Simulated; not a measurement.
# CaSi₂: reading a single point

```yaml
crystal:
  lattice:
    - [3.85239, 0.00000, 0.00000]
    - [-1.92620, 3.33627, 0.00000]
    - [0.00000, 0.00000, 5.20323]
  atoms:
    - { symbol: Ca, position: [0.00000, 0.00000, 0.00000] }
    - { symbol: Si, position: [0.33330, 0.66670, 0.40000] }
    - { symbol: Si, position: [0.66670, 0.33330, 0.60000] }
```

The numbers come from plane-wave PAW DFT: r2SCAN, no spin polarisation, 500 eV, 10×10×7 Γ-centred k points, gaussian occupations (width 0.1617 eV). Nothing was relaxed.

(1) Metal or insulator?

(2) What is the formation energy?

(3) Give the Bader charges.

(4) Where is the largest force?

Origin: a database entry at a rescaled volume. Caveats: wide smearing.

## Answers

(1) It is a metal, with about 0.13 states/eV a cell as the mean within 0.25 eV of the Fermi level.

(2) -0.37 eV an atom against the elements' usual phases (free molecules for gases, crystals otherwise, with no correction for O₂ or N₂), so it is bound against them; other compounds may still compete. Relaxing would lower it.

(3) Bader charges in e: Ca +1.38, Si -0.69. In the mean Ca gives up most and Si takes most.

(4) The largest is on Si2 (and as large on other atoms): 1.00 eV/Å, components (0.00, 0.00, 1.00). It makes 65° with the line to a nearest neighbour, Si3 at 2.46 Å.

Timing: the run behind this (3 atoms in its input) took 32 s on one thread (processor not recorded). The program was a development build.
